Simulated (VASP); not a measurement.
**MgSi under changes of volume**

One of the cells (18.062 Å³/atom); the others are scaled copies at fixed shape and fractional positions:

```
Si Mg
1.0
     5.36570   -1.49263    0.00000
     5.36570    1.49263    0.00000
    -1.66365    0.00000    4.51030
Si Mg
2 2
Direct
  0.34752 0.34752 0.15837
  0.65248 0.65248 0.84163
  0.10579 0.10579 0.31405
  0.89421 0.89421 0.68595
```

The cell comes from a database or a generator and needn't be the stable form of this composition.

- Program: VASP 6.6.1
- Functional: PBEsol
- Potentials or basis: VASP PAW PBE potentials, release 64 (Si, Mg)
- Cutoff: 520 eV
- k mesh: 9 × 9 × 6
- Occupations: fermi-dirac, width 0.05 eV
- Spin: no spin polarisation

```csv
volume (Å³/atom),energy over the lowest point (meV/atom),pressure (GPa),largest force (eV/Å)
16.645,8.33,3.5,0.035
16.999,2.42,1.9,0.085
17.353,0.00,0.4,0.130
18.062,4.30,-2.2,0.210
18.416,?,?,?
18.770,18.80,-4.3,0.277
```

Task: What does the run at 18.416 Å³/atom give?

Result: Energy over the lowest point 10.40 meV/atom; pressure -3.3 GPa; largest force 0.245 eV/Å.

Worked out: A Birch-Murnaghan fit of order 3 (a polynomial in V^(-2/3)) to the other rows has its minimum at 17.44 Å³/atom with B0 = V·E''(V) = 68 GPa and B' = 4.2 at fixed shape and positions, which overstates the stiffness. It gives 10.41 meV/atom at 18.416 Å³/atom, against the run's 10.40, and -dE/dV = -3.3 GPa, against -3.3.

Energies are extrapolated to zero smearing.

Caveats: the PAW data sets were made with another functional, which shifts forces and pressure a little.

Cost: 6 timed runs behind this (PBEsol equation of state; inputs of 4 atoms) took 63 to 95 s of wall time each (median 81 s), on one MPI rank of Intel Xeon 6975P-C (Granite Rapids). Launch command: `mpirun -np 1 vasp_std > vasp.out`. The hosts were shared, so the times are rough.
